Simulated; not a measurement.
**CdPS3: tuning threads**

Input of the first run (threads 56); the others differ in this setting and in those tied to it:

Contents of input.yaml:

```yaml
crystal:
  lattice:
    - [3.112, 1.7967140377, 6.4966666667]
    - [-3.112, 1.7967140377, 6.4966666667]
    - [0.0, -3.5934280754, 6.4966666667]
  atoms:
    - { symbol: Cd, position: [0.6713133333, 0.6713133333, 0.6713133333] }
    - { symbol: Cd, position: [0.3291, 0.3291, 0.3291] }
    - { symbol: S, position: [0.6061, 0.9049, 0.2303] }
    - { symbol: S, position: [0.9049, 0.2303, 0.6061] }
    - { symbol: S, position: [0.2303, 0.6061, 0.9049] }
    - { symbol: S, position: [0.3965, 0.0987, 0.7651] }
    - { symbol: S, position: [0.0987, 0.7651, 0.3965] }
    - { symbol: S, position: [0.7651, 0.3965, 0.0987] }
    - { symbol: P, position: [0.9423666667, 0.9423666667, 0.9423666667] }
    - { symbol: P, position: [0.0566666667, 0.0566666667, 0.0566666667] }
kpoints:
  mp_grid: { grid: [5, 5, 5] }
scf:
  occupations: { method: fermi_dirac, width: 0.05 }
hamiltonian:
  xc: pbe
  pseudopotentials: { kind: all_electron, lapw: { basis_error: 0.002 } }
output:
  forces: true
  stress: true
  eigenvalues: true
```

Potentials or basis: all-electron LAPW, scalar-relativistic.

Run with:

```sh
$ dft run input.yaml --threads 56 --pin off --max-ram 65536MiB --backend cpu --events-out ev --progress --plain --runs-dir out
```

Measurements of this composition are mostly on another form, of space group No. 12.

Hardware: Arm Neoverse N1.

Q: The values tried are 56, 32, 16, 8, 4. Which gives the shortest run?

A: Fastest here: 56 (13 s); slowest of those that converged: 4 (130 s). These are single runs, one after another on one machine, so differences under about a fifth mean little.

```csv
threads,energy less the last converged row (meV/atom),SCF cycles,wall time (s),peak memory (GiB)
56,0.00,10,13,3.8
32,0.00,10,19,3.6
16,0.00,10,35,2.2
8,0.00,10,65,1.7
4,0.00,10,130,1.3
```

Caveat: an odd mesh through Γ misses points on the zone boundary, where band edges often lie.
